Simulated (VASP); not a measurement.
# In2Se3: single point with PBE

Crystal: In2Se3.

```
CELL_PARAMETERS angstrom
3.97541 0.00000 0.00000
1.98610 3.44403 0.00000
0.01644 0.02833 9.86408
ATOMIC_POSITIONS crystal
In 0.67465 0.65325 0.19312
In 0.33610 0.33264 0.81564
Se 0.67942 0.67151 0.67477
Se 0.33068 0.33284 0.32252
Se 0.01350 0.98423 0.00166
```

The cell comes from a database or a generator and needn't be the stable form of this composition.

The cell isn't the ideal one: atoms moved at random, drawn with an rms of 0.05 Å.

```
Program                : VASP 6.6.1
Task                   : single point
Functional             : PBE
Potentials or basis    : VASP PAW PBE potentials, release 64 (In_d, Se)
Cutoff                 : 520 eV
k mesh                 : 8 × 8 × 3
Occupations            : fermi-dirac, width 0.05 eV
Spin                   : no spin polarisation
Further INCAR settings : ALGO = Normal; EDIFF = 1e-07; NBANDS = 30
```

```yaml
Pressure: 1.9 GPa
Largest_force: 0.604 eV/Å
Band_gap_on_the_k_mesh: 0.16 eV, indirect (least direct gap 0.53 eV)
```

Forces on the atoms (eV/Å):
```
In  -0.094  0.280 -0.416
In   0.171  0.051 -0.288
Se  -0.191 -0.045  0.127
Se   0.088 -0.247  0.544
Se   0.027 -0.039  0.033
```

Stress tensor (GPa, compression positive):
```
 2.13 -0.21  0.48
-0.21  1.70 -0.25
 0.48 -0.25  1.75
```

Levels at points of the mesh, in eV from the valence-band top:
```csv
k point,band 18,band 19,band 20,band 21,band 22,band 23,band 24,band 25,band 26,band 27
"(0.00, 0.00, 0.00)",-0.42,-0.40,-0.18,-0.08,0.00,0.98,2.88,3.27,5.01,5.12
"(0.50, 0.00, 0.00)",-2.04,-1.68,-1.24,-0.62,-0.36,0.16,2.91,4.04,5.21,5.62
"(0.00, 0.50, 0.00)",-1.99,-1.71,-1.27,-0.64,-0.36,0.19,2.87,4.00,5.29,5.63
"(0.50, 0.50, 0.00)",-1.98,-1.69,-1.27,-0.68,-0.38,0.21,2.86,4.01,5.27,5.60
```

Wall time 13 min on 1 thread of Intel(R) Xeon(R) Platinum 8259CL CPU @ 2.50GHz (Skylake/Cascade Lake), on a shared host, peak memory 0.48 GiB.

Caveat: spin-orbit coupling is left out, which moves the levels of the heavy elements; an odd mesh through Γ misses points on the zone boundary, where band edges often lie.
